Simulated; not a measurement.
**Stress against strain in NbB2**

```
CELL_PARAMETERS angstrom
3.11000 0.00000 0.00000
-1.55500 2.69334 0.00000
0.00000 0.00000 3.27000
ATOMIC_POSITIONS crystal
Nb 0.00000 0.00000 0.00000
B 0.33333 0.66667 0.50000
B 0.66667 0.33333 0.50000
```

Atom numbers follow the list: Nb1, B2, B3.

Conventional cell: a = 3.110 Å, b = 3.110 Å, c = 3.270 Å, α = 90.00°, β = 90.00°, γ = 120.00°. Nb (atom 1) has 12 B at 2.43 Å as nearest neighbours. B (atom 2) is surrounded by 3 B at 1.80 Å.

The cell is COD entry 1510778, as deposited and not checked against the literature; nothing was relaxed.

Spin polarisation is left out, and whether a magnetic state lies lower isn't shown here.

Method: DFT, PBEsol, all-electron LAPW, scalar-relativistic.

The runs use a Γ-centred 15×15×13 k mesh, Fermi–Dirac smearing of 0.08 eV, basis error target 1 meV/atom, no spin polarisation.

The strain is applied along the Cartesian axes of the cell as listed (the other components stay zero). Fractional coordinates are held (clamped ions).

σ is the change of stress from the unstrained cell, whose pressure is -1.19 GPa (positive in compression); in σ tension is positive, so slopes are stress–strain coefficients at that pressure. In a metal the k mesh adds noise.

Only quantities that a quadratic follows smoothly over the whole series are listed; rougher ones are left out.

```csv
εzz,σzz (GPa),σxx (GPa)
-0.0200,-10.13,-3.99
0.0000,0.00,0.00
0.0100,4.60,1.83
0.0200,8.85,3.59
```

(1) Fit the series and read off the stiffness at zero strain.

(2) One run, at εzz = -0.0100, is withheld. Predict its row.

Answers

(1) Least-squares fits y = p0 + p1 x + p2 x² to the rows give σzz (GPa): p1 = 475, p2 = -1600; σxx (GPa): p1 = 189, p2 = -490. So C33 = 475 GPa and C13 = 189 GPa, for these axes.

(2) The fits give -4.90, -1.95; the run gave -4.91, -1.94.

Cost: 5 timed runs behind this (inputs of 3 atoms) needed 41 to 42 s of wall time each (median 42 s), on one thread of Arm Neoverse V1 or Arm Neoverse V2. Launch command: `dft run input.yaml --threads 1 --pin off --max-ram 4096MiB --backend cpu --events-out ev --progress --plain --runs-dir out`. The hosts were shared, and the program was a development build.
